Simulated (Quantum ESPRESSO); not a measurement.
# HgS (F-43m) in Quantum ESPRESSO: further runs, part 2 of 4

Quantum ESPRESSO 7.5. Earlier steps stand in the parts before.

### Step 3. Phonons, LDA

File pw.in:

```
&CONTROL
  calculation = 'scf'
  prefix = 'pwscf'
  outdir = './tmp'
  pseudo_dir = './pseudo'
  tprnfor = .true.
  tstress = .true.
  disk_io = 'low'
/
&SYSTEM
  ibrav = 0
  nat = 2
  ntyp = 2
  ecutwfc = 60
  nbnd = 20
  occupations = 'smearing'
  smearing = 'mv'
  degauss = 0.01999163
/
&ELECTRONS
  conv_thr = 4d-10
  electron_maxstep = 120
  mixing_beta = 0.5
/
ATOMIC_SPECIES
Hg   200.5920 Hg.upf
S     32.0600 S.upf
CELL_PARAMETERS angstrom
   0.0000000000    2.9258500000    2.9258500000
   2.9258500000    0.0000000000    2.9258500000
   2.9258500000    2.9258500000    0.0000000000
ATOMIC_POSITIONS crystal
Hg     0.0000000000    0.0000000000    0.0000000000
S      0.7500000000    0.7500000000    0.7500000000
K_POINTS automatic
8 8 8 0 0 0
```

File scf2.in:

```
&CONTROL
  calculation = 'scf'
  prefix = 'pwscf'
  outdir = './tmp'
  pseudo_dir = './pseudo'
  tprnfor = .true.
  tstress = .true.
  disk_io = 'low'
/
&SYSTEM
  ibrav = 0
  nat = 2
  ntyp = 2
  ecutwfc = 60
  nbnd = 20
  occupations = 'smearing'
  smearing = 'mv'
  degauss = 0.01999163
/
&ELECTRONS
  conv_thr = 1d-13
  electron_maxstep = 120
  mixing_beta = 0.5
  startingpot = 'file'
  startingwfc = 'file'
/
ATOMIC_SPECIES
Hg   200.5920 Hg.upf
S     32.0600 S.upf
CELL_PARAMETERS angstrom
   0.0000000000    2.9258500000    2.9258500000
   2.9258500000    0.0000000000    2.9258500000
   2.9258500000    2.9258500000    0.0000000000
ATOMIC_POSITIONS crystal
Hg     0.0000000000    0.0000000000    0.0000000000
S      0.7500000000    0.7500000000    0.7500000000
K_POINTS automatic
8 8 8 0 0 0
```

File ph.in:

```
phonons of HgS
&INPUTPH
  prefix = 'pwscf'
  outdir = './tmp'
  tr2_ph = 1d-16
  fildyn = 'dyn'
  niter_ph = 60
  alpha_mix(1) = 0.4
/
0.0000000000 0.0000000000 0.0000000000
```

File dynmat.in:

```
&INPUT
  fildyn = 'dyn'
  asr = 'crystal'
  filout = 'dynmat.disp'
  fileig = 'dynmat.eig'
/
```

Potentials or basis: PseudoDojo 0.4.1 SR LDA standard.

Run with:

```sh
> OMP_NUM_THREADS=1 pw.x -in pw.in > pw.out
> OMP_NUM_THREADS=1 pw.x -in scf2.in > scf2.out
> OMP_NUM_THREADS=1 ph.x -in ph.in > ph.out
> OMP_NUM_THREADS=1 dynmat.x -in dynmat.in > dynmat.out
```

pw.out:

```text
This program is part of the open-source Quantum ESPRESSO suite
     for quantum simulation of materials; please cite
[... 9 lines left out ...]
     --------------------
     sticks:   dense  smooth     PW     G-vecs:    dense   smooth      PW
     Sum        1015    1015    301                21187    21187    3479

     Using Slab Decomposition

     bravais-lattice index     =            0
     lattice parameter (alat)  =       7.8193  a.u.
     unit-cell volume          =     338.0514 (a.u.)^3
     number of atoms/cell      =            2
     number of atomic types    =            2
     number of electrons       =        26.00
     number of Kohn-Sham states=           20
     kinetic-energy cutoff     =      60.0000  Ry
     charge density cutoff     =     240.0000  Ry
     scf convergence threshold =      4.0E-10
     mixing beta               =       0.5000
     number of iterations used =            8  plain     mixing
     Exchange-correlation= SLA  PW   NOGX NOGC
[... 337 lines left out ...]
  -106.5744 -54.7800 -54.7797 -54.7796  -4.4781   1.1279   1.4675   1.5765
     1.9350   2.4407   2.9464   5.4162   5.6760  11.4327  11.9455  15.9675
    16.3165  18.2754  20.0854  20.6267

          k =-0.7071 0.3536 0.0000 (  2656 PWs)   bands (ev):

  -106.5744 -54.7799 -54.7798 -54.7796  -4.4790   1.2508   1.4050   1.6909
     1.7686   2.6179   2.7988   5.1589   5.6758  11.7614  13.1609  14.5922
    15.6525  18.4674  20.4537  20.5373

     the Fermi energy is     8.0770 ev

!    total energy              =    -355.58083691 Ry
     estimated scf accuracy    <          1.1E-10 Ry
     smearing contrib. (-TS)   =       0.00044432 Ry
     internal energy E=F+TS    =    -355.58128123 Ry

     The total energy is F=E-TS. E is the sum of the following terms:
     one-electron contribution =    -202.00447482 Ry
     hartree contribution      =     105.82603373 Ry
     xc contribution           =     -61.22571715 Ry
     ewald contribution        =    -198.17712300 Ry

     convergence has been achieved in   9 iterations

     Forces acting on atoms (cartesian axes, Ry/au):

     atom    1 type  1   force =     0.00000000    0.00000000    0.00000000
     atom    2 type  2   force =    -0.00000000   -0.00000000    0.00000000

     Total force =     0.000000     Total SCF correction =     0.000000

     Computing stress (Cartesian axis) and pressure

          total   stress  (Ry/bohr**3)                   (kbar)     P=      -15.46
  -0.00010506   0.00000000  -0.00000000          -15.46        0.00       -0.00
   0.00000000  -0.00010506  -0.00000000            0.00      -15.46       -0.00
  -0.00000000  -0.00000000  -0.00010506           -0.00       -0.00      -15.46

=------------------------------------------------------------------------------=
   JOB DONE.
=------------------------------------------------------------------------------=
```

scf2.out:

```text
This program is part of the open-source Quantum ESPRESSO suite
     for quantum simulation of materials; please cite
[... 9 lines left out ...]
     --------------------
     sticks:   dense  smooth     PW     G-vecs:    dense   smooth      PW
     Sum        1015    1015    301                21187    21187    3479
[... 333 lines left out ...]
  -0.00010526   0.00000000   0.00000000          -15.48        0.00        0.00
   0.00000000  -0.00010526   0.00000000            0.00      -15.48        0.00
   0.00000000   0.00000000  -0.00010526            0.00        0.00      -15.48

=------------------------------------------------------------------------------=
   JOB DONE.
=------------------------------------------------------------------------------=
```

ph.out:

```text
This program is part of the open-source Quantum ESPRESSO suite
     for quantum simulation of materials; please cite
         "P. Giannozzi et al., J. Phys.:Condens. Matter 21 395502 (2009);
         "P. Giannozzi et al., J. Phys.:Condens. Matter 29 465901 (2017);
         "P. Giannozzi et al., J. Chem. Phys. 152 154105 (2020);
     in publications or presentations arising from this work. More details at

[... 279 lines left out ...]
     freq (   4-   6) =        172.8  [cm-1]   --> T_2  G_15 P_4   I+R

     INITIALIZATION:

     DYNAMICAL MATRIX:

      Additional routines

=------------------------------------------------------------------------------=
   JOB DONE.
=------------------------------------------------------------------------------=
```

Run time: 7.1 min. Hardware: 1 thread of Arm Neoverse V1, shared host; peak memory 0.08 GiB.

What came out:

* Free energy: -4837.9237 eV
* Pressure after relaxing: -1.5 GPa
* Band gap on the k mesh: none (metal or under the smearing width)
* Highest phonon frequency at Γ: 173 cm⁻¹

Phonon frequencies in cm⁻¹ (negative: imaginary):
| q point | frequencies |
| --- | --- |
| (0.000, 0.000, 0.000) | 3 3 3 173 173 173 |

Optical modes at Γ, degenerate ones joined:
```
cm⁻¹  components  symmetry     active in
 173           3        T2  IR and Raman
```

Spin-orbit coupling is left out, which matters for the levels of Hg.

[end of part 2 of 4]
